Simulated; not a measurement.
Single points with PBE, PAW, spin-restricted, at the geometries given.

Question: Which of them gave these results: no gap, pressure 0.4 GPa, largest force 0.00 eV/Å, largest positive Bader charge +0.00 e?
A.
Ag (420 eV, 10×10×5 mesh on the cell that ran, as a rule the primitive one, gaussian 0.011 eV)
Space group P6_3/mmc (No. 194). a = 2.822 Å, b = 2.822 Å, c = 5.322 Å, α = 90.00°, β = 90.00°, γ = 120.00°
| atom | site | symmetry | x | y | z |
| --- | --- | --- | --- | --- | --- |
| Ag | 2c | -6m2 | 0.3333 | 0.6667 | 0.2500 |
B.
LiTiSe2 (420 eV, 11×11×6 mesh on the cell that ran, as a rule the primitive one, fermi-dirac 0.1 eV)
```
Ti Se Li
1.0
     1.78857    3.09790    0.00000
    -1.78857    3.09790    0.00000
     0.00000    0.00000    6.39926
Ti Se Li
1 2 1
Direct
  0.00000 0.00000 0.00000
  0.33333 0.33333 0.23800
  0.66667 0.66667 0.76200
  0.00000 0.00000 0.50000
```
C.
SrLi2GeS4 (420 eV, 6×6×6 mesh on the cell that ran, as a rule the primitive one, cold 0.2586 eV)
```cif
data_structure
_symmetry_space_group_name_H-M 'I-42m'
_symmetry_Int_Tables_number 121
_cell_length_a 6.5766
_cell_length_b 6.5766
_cell_length_c 7.7920
_cell_angle_alpha 90.000
_cell_angle_beta 90.000
_cell_angle_gamma 90.000
_cell_volume 337.02
loop_
_atom_site_label
_atom_site_type_symbol
_atom_site_symmetry_multiplicity
_atom_site_Wyckoff_symbol
_atom_site_fract_x
_atom_site_fract_y
_atom_site_fract_z
_atom_site_occupancy
Ge1 Ge 2 b 0.00000 0.00000 0.50000 1
S1 S 8 i 0.19565 0.80435 0.33770 1
Sr1 Sr 2 a 0.00000 0.00000 0.00000 1
Li1 Li 4 d 0.00000 0.50000 0.25000 1
```

Answer: A. The others gave LiTiSe2: no gap, 3.8 GPa; SrLi2GeS4: gap 2.19 eV, 1.1 GPa.

Origins: LiTiSe2, a known structure type with other elements, at an estimated volume; SrLi2GeS4, a database entry at a rescaled volume; Ag, a known structure type with other elements, at an estimated volume. Caveats for one or more cells: many states at the Fermi level without spin polarisation, so a magnetic state may lie lower; wide smearing.

Timing: 3 timed runs behind this (inputs of 2 to 8 atoms) took 6.9 to 89 s of wall time each, on one thread (processor not recorded). The program was a development build.
